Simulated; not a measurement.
TaRu:

```
CELL_PARAMETERS angstrom
1.65412 -2.34161 0.00000
1.65412 2.34161 0.00000
0.00000 0.00000 4.16242
ATOMIC_POSITIONS crystal
Ta 0.50000 0.50000 0.50000
Ru 0.00000 0.00000 0.00000
```

The cell comes from a database or a generator and needn't be the stable form of this composition.

```yaml
Program: an electronic-structure code
Task: single point
Functional: PBEsol
Potentials_or_basis: built-in PAW
Cutoff: "420 eV (not typed: the program's choice for these potentials)"
k_mesh: 10 × 10 × 7
Occupations: fermi-dirac, width 0.05 eV
Spin: no spin polarisation
```

On this cell: pressure -8.7 GPa; largest force under 0.003 eV/Å; band gap on the k mesh none (metal or under the smearing width).

The same run follows on a disturbed copy (atoms moved at random, drawn with an rms of 0.05 Å):

```xyz
2
Lattice="1.6541 -2.3416 0.0000 1.6541 2.3416 0.0000 0.0000 0.0000 4.1624" Properties=species:S:1:pos:R:3 pbc="T T T"
Ta    1.6834    0.0026    2.0644
Ru   -0.0193   -0.0762   -0.0576
```

Q: What changes?

A: The energy (extrapolated to zero smearing) moves by +11.9 meV/atom; pressure -8.3 GPa; largest force 0.509 eV/Å; band gap on the k mesh none (metal or under the smearing width).

Forces in eV/Å, atoms in the order of the input:
```
Ta  -0.202 -0.284 -0.371
Ru   0.202  0.284  0.371
```

Stress tensor (GPa, compression positive):
```
-7.42 -0.09  0.22
-0.09 -9.79  0.22
 0.22  0.22 -7.70
```

Caveats: the PAW data sets come from PBE, with cores solved anew for the run's functional, which leaves a small shift of forces and pressure.

Timing: of two timed runs behind this (PBEsol single point; inputs of 2 atoms), the shorter took 5.8 s of wall time and the longer 16 s, on one thread of Intel Xeon at 2.3 GHz. Launch command: `dft run input.yaml --threads 1 --pin off --max-ram 3584MiB --backend cpu --events-out ev --progress --plain --runs-dir out`. The hosts were shared, and the program was a development build.
